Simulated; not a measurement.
**Point defect: Zr interstitial in ZrS$_{2}$**

The calculation used an electronic-structure code, DFT PBE, scalar-relativistic, plane waves, PAW. Run with 420 eV cutoff, 2×2×2 k-mesh, shifted by half a step, Gaussian smearing of 0.01 eV, collinear spin in charge +1, +3 alone.

Host crystal, relaxed:

```cif
data_structure
_symmetry_space_group_name_H-M 'P 1'
_symmetry_Int_Tables_number 1
_cell_length_a 3.6852
_cell_length_b 3.6852
_cell_length_c 6.7579
_cell_angle_alpha 90.000
_cell_angle_beta 90.000
_cell_angle_gamma 120.000
_cell_volume 79.48
loop_
_atom_site_label
_atom_site_type_symbol
_atom_site_fract_x
_atom_site_fract_y
_atom_site_fract_z
_atom_site_occupancy
Zr1 Zr 0.00000 0.00000 0.00000 1
S1 S 0.66667 0.33333 0.78568 1
S2 S 0.33333 0.66667 0.21432 1
```

Supercell of 27 atoms, rows in host cell vectors: 2 1 1; -1 1 1; -1 -2 1. Atoms relax at the host's cell from a start displaced at random by 0.06 Å near the defect, so other minima may exist. The cell is small, so energies carry finite-size errors of tenths of an eV. The host's Kohn–Sham gap is 1.14 eV. Atoms are taken from and returned to the elements' standard states. Charged cells are corrected for image charges with the computed static dielectric tensor (mean 36.6) and aligned with the host's potential at far atoms (alignment terms reach 0.98 eV; the program doubts the alignment in some charges, where it is up to 0.98 eV). No band-filling term is added, and the Fermi level counts from the host's valence band top.

Starting moments were lost in some runs.

Defect: Zr interstitial at (0.000, 0.000, 0.500) of the host cell.

(1) What is the formation energy of the neutral defect?

(2) Does the neutral defect carry a moment, and how do its surroundings relax?

(3) Charges +3, +2, +1, 0 were computed. Which is stable where in the gap?

## Answers

(1) -1.23 eV.

(2) The neutral run had no spin polarisation, so a moment wasn't tested. The nearest neighbours before are 6 S at 2.87 Å, 2 Zr at 3.38 Å; after relaxation the atoms near the site are 3 S at 2.73 Å, 3 S at 2.74 Å, 1 Zr at 3.27 Å, 1 Zr at 3.30 Å; the largest move is 0.20 Å.

(3) Among the charges computed the stable one is +3 at the valence band top and stays so across the gap. In charge +2, +1, 0 the extra carrier would gain by moving to a band edge of the host, so it isn't bound in the gap. In charge +3, +1, 0 the cell has partly filled bands: a level of the defect may be part filled, the carrier may sit in the host's bands, or levels may cross between the k points, so transitions that involve it are doubtful. Other sites of the defect weren't tried. Levels between neighbouring charges: (+3/+2) 1.30 eV, (+2/+1) 1.25 eV, (+1/0) 1.23 eV.

Timing: 7 of the runs behind this (inputs of 2 to 32 atoms) took 9.1 s to 2 min of wall time each (median 51 s), on 1 to 10 threads of various Arm Neoverse and Intel Xeon processors (where recorded). For example: PBE single point (27 atoms), 9.1 s on 4 threads; PBE relaxation (4 runs, 28 atoms), 51 s to 2 min each on 4 threads. Launch command of the longest: `dft run input.yaml --threads 4 --pin off --max-ram 10240MiB --backend cpu --events-out ev --progress --plain --runs-dir out`. The times give a sense of scale, and aren't a controlled comparison. Some machines were shared with other jobs. The program was a development build.
